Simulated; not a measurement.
**BN: computed DOS**

```cif
data_structure
_symmetry_space_group_name_H-M 'P6_3/mmc'
_symmetry_Int_Tables_number 194
_cell_length_a 2.5040
_cell_length_b 2.5040
_cell_length_c 6.6612
_cell_angle_alpha 90.000
_cell_angle_beta 90.000
_cell_angle_gamma 120.000
_cell_volume 36.17
loop_
_atom_site_label
_atom_site_type_symbol
_atom_site_symmetry_multiplicity
_atom_site_Wyckoff_symbol
_atom_site_fract_x
_atom_site_fract_y
_atom_site_fract_z
_atom_site_occupancy
B1 B 2 c 0.33333 0.66667 0.25000 1
N1 N 2 d 0.33333 0.66667 0.75000 1
```

The runs use the primitive cell with vectors (2.504, 0.000, 0.000), (-1.252, 2.169, 0.000), (0.000, 0.000, 6.661) Å, to which the k mesh refers.

It takes space group P6_3/mmc (No. 194, hexagonal). The conventional cell has a = 2.504 Å, b = 2.504 Å, c = 6.661 Å, α = 90.00°, β = 90.00°, γ = 120.00°. B (site symmetry -6m2) has 3 N at 1.45 Å as nearest neighbours. Around N (site symmetry -6m2) lie 3 B at 1.45 Å.

The cell is COD entry 9008997, as deposited and not checked against the literature; nothing was relaxed.

The calculation used DFT, PBE, all-electron LAPW, scalar-relativistic.

Numerical set-up: a Γ-centred 11×11×4 k mesh, Fermi–Dirac smearing of 0.02 eV, basis error target 1 meV/atom, no spin polarisation.

**Question.** Which of the resolved shells contributes most in the top eV of the valence band?

**Answer.** N 2p, with 90 % of all states there; B 2p follows with 9 %.

**Question.** Tabulate the density of states.

**Answer.** States per eV and cell, averaged over 0.4 eV, from -9.0 to 6.8 eV, with energies (bin centres) from the valence-band top; empty bins are left out. The partial columns, the largest 3 alone, are projections on Löwdin-orthogonalised atomic shells (those that the program's projection atoms carry: the occupied ones and, for some elements, an empty d or f shell; other empty shells have no column), summed over atoms of an element. Weights on diffuse s and p shells depend on that basis and aren't pure angular character.
| E (eV) | total | N 2p | B 2p | B 2s |
| --- | --- | --- | --- | --- |
| -8.9 | 0.24 | 0.16 | 0.02 | 0.05 |
| -8.5 | 1.27 | 0.83 | 0.15 | 0.25 |
| -8.1 | 1.93 | 1.23 | 0.36 | 0.28 |
| -7.7 | 1.00 | 0.64 | 0.16 | 0.15 |
| -7.3 | 0.75 | 0.48 | 0.11 | 0.11 |
| -6.9 | 0.78 | 0.51 | 0.11 | 0.12 |
| -6.5 | 0.96 | 0.62 | 0.14 | 0.15 |
| -6.1 | 0.97 | 0.62 | 0.18 | 0.13 |
| -5.7 | 1.19 | 0.75 | 0.28 | 0.12 |
| -5.3 | 1.50 | 0.94 | 0.39 | 0.12 |
| -4.9 | 1.66 | 1.06 | 0.45 | 0.11 |
| -4.5 | 1.87 | 1.21 | 0.54 | 0.08 |
| -4.1 | 2.57 | 1.67 | 0.80 | 0.07 |
| -3.7 | 1.40 | 0.93 | 0.42 | 0.03 |
| -3.3 | 1.58 | 1.07 | 0.45 | 0.04 |
| -2.9 | 1.70 | 1.17 | 0.48 | 0.03 |
| -2.5 | 1.61 | 1.13 | 0.44 | 0.02 |
| -2.1 | 1.51 | 1.10 | 0.39 | 0.01 |
| -1.7 | 1.54 | 1.16 | 0.36 | 0.00 |
| -1.3 | 1.22 | 0.97 | 0.25 | 0.00 |
| -0.9 | 1.17 | 0.98 | 0.17 | 0.00 |
| -0.5 | 1.06 | 0.96 | 0.10 | 0.00 |
| -0.1 | 0.51 | 0.49 | 0.02 | 0.00 |
| 4.3 | 0.04 | 0.00 | 0.04 | 0.00 |
| 4.7 | 0.95 | 0.05 | 0.86 | 0.00 |
| 5.1 | 1.18 | 0.13 | 1.01 | 0.00 |
| 5.5 | 1.15 | 0.19 | 0.90 | 0.01 |
| 5.9 | 0.97 | 0.18 | 0.67 | 0.02 |
| 6.3 | 0.83 | 0.17 | 0.52 | 0.03 |
| 6.7 | 0.81 | 0.17 | 0.46 | 0.04 |

The run behind this (4 atoms in its input) took 28 s of wall time on one thread (processor not recorded). The program was a development build.
